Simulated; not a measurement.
Runs of the program on SrTl. The structure is cubic, space group Pm-3m (No. 221). The conventional cell has a = 4.032 Å, b = 4.032 Å, c = 4.032 Å, α = 90.00°, β = 90.00°, γ = 90.00°. Around Tl (site symmetry m-3m) lie 8 Sr at 3.49 Å. Sr (site symmetry m-3m) is surrounded by 8 Tl at 3.49 Å.

| task | level | spin | cell | k mesh | cutoff (eV) | points for each segment of the path | gap on the mesh (eV) | pressure (GPa) |
| --- | --- | --- | --- | --- | --- | --- | --- | --- |
| band structure | revPBE | off | as given | 7 × 7 × 7 | 420 | 14 | none | 2.6 |
| band structure | LDA | off | as given | 7 × 7 × 7 | 420 | 14 | none | (b) |
| relaxation of cell and atoms | PBE | SOC, no magnetisation | relaxed | 5 × 5 × 5 | 420 | - | none | 0.0 |
| band structure | RPBE | off | as given | 7 × 7 × 7 | 420 | 14 | none | 3.0 |
| band structure | BLYP | off | as given | 7 × 7 × 7 | 420 | 14 | none | 3.1 |
| band structure | PBE | off | as given | 7 × 7 × 7 | 420 | 14 | none | (a) |
| band structure | PBEsol | off | as given | 7 × 7 × 7 | 420 | 14 | none | -0.5 |
| band structure | r2SCAN | off | as given | 7 × 7 × 7 | 500 | 14 | none | 0.5 |

Alike in all rows: potentials or basis built-in PAW; smearing fermi-dirac 0.05 eV.

Estimate the missing entries.

(a) 1.5; (b) -2.1.

Caveats: spin-orbit coupling is left out, which moves the levels of the heavy elements (some runs); the PAW data sets come from PBE, with cores solved anew for the run's functional, which leaves a small shift of forces and pressure (some runs); the plane-wave basis is chosen anew once the cell has moved, so the energies of steps on either side of that aren't comparable (some runs).

A k mesh can miss the band edges, and rows without SOC leave out spin-orbit coupling on Sr, Tl.

A gap of «none» marks a metal or a gap under the smearing width.

Cost: 8 timed runs behind this (inputs of 2 atoms) needed 2.9 to 15 s of wall time each (median 4.1 s), on 2 threads of Intel Xeon at 2.7 GHz. Among them: BLYP band structure, 2.9 s; PBEsol band structure, 3.2 s; LDA band structure, 3.5 s; revPBE band structure, 4.8 s; r2SCAN band structure, 5.9 s; PBE cell relaxation with spin-orbit coupling, 15 s. Launch command: `dft run input.yaml --threads 2 --pin off --max-ram 5632MiB --backend cpu --events-out ev --progress --plain --runs-dir out`. This isn't a like-for-like benchmark. The hosts were shared with other jobs. The program was a development build.
